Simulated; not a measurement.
GdNi:

```
CELL_PARAMETERS angstrom
1.88900 -5.18250 0.00000
1.88900 5.18250 0.00000
0.00000 0.00000 4.22100
ATOMIC_POSITIONS crystal
Gd 0.14000 0.86000 0.75000
Gd 0.86000 0.14000 0.25000
Ni 0.42800 0.57200 0.75000
Ni 0.57200 0.42800 0.25000
```

```yaml
Program: an electronic-structure code
Task: relaxation of cell and atoms
Functional: BLYP
Dispersion: D3(BJ)
Potentials_or_basis: built-in PAW
Cutoff: "420 eV (not typed: the program's choice for these potentials)"
k_mesh: 8 × 8 × 6
Occupations: fermi-dirac, width 0.05 eV
Spin: collinear spin, ferromagnetic start
Starting_moments: "[7.0, 7.0, 1.0, 1.0] μB"
```

At the start: volume 20.66 Å³/atom.

Question: How do energy, volume and symmetry change on relaxing?

Answer: It ends after 8 steps and the volume is 19.18 Å³/atom (-7.2 %); space group Cmcm (No. 63, to 0.05 Å); moment 14.23 μB per cell.

Step by step:
| step | energy change (eV) | largest force (eV/Å) | volume (Å³) |
| --- | --- | --- | --- |
| 1 | 0.0000 | 0.2243 | 82.65 |
| 2 | -0.0584 | 0.1056 | 72.70 |
| 3 | -0.1110 | 0.2396 | 77.25 |
| 4 | -0.1213 | 0.0116 | 76.75 |
| 5 | -0.1222 | 0.0082 | 76.73 |
| 6 | -0.1206 | 0.0082 | 76.73 |
| 7 | -0.1206 | 0.0017 | 76.72 |
| 8 | -0.1206 | 0.0017 | 76.72 |

Final structure:
```
Gd Ni
1.0
     1.82182   -5.02257    0.00000
     1.82182    5.02257    0.00000
     0.00000    0.00000    4.19202
Gd Ni
2 2
Direct
  0.13946 0.86054 0.75000
  0.86054 0.13946 0.25000
  0.42006 0.57994 0.75000
  0.57994 0.42006 0.25000
```

Caveat: the plane-wave basis is chosen anew once the cell has moved, so the energies of steps on either side of that aren't comparable; without U or exact exchange the f levels are misplaced, which can shift volumes; the PAW data sets come from PBE, with cores solved anew for the run's functional, which leaves a small shift of forces and pressure.

The BLYP+D3(BJ) cell relaxation behind this (4 atoms in its input) took 93 s (wall time) on 2 threads of Intel Xeon 6975P-C (Granite Rapids), with a peak memory of 0.87 GiB. Launch command: `dft run input.yaml --threads 2 --pin off --max-ram 5632MiB --backend cpu --events-out ev --progress --plain --runs-dir out`. The host was shared with other jobs. The program was a development build.
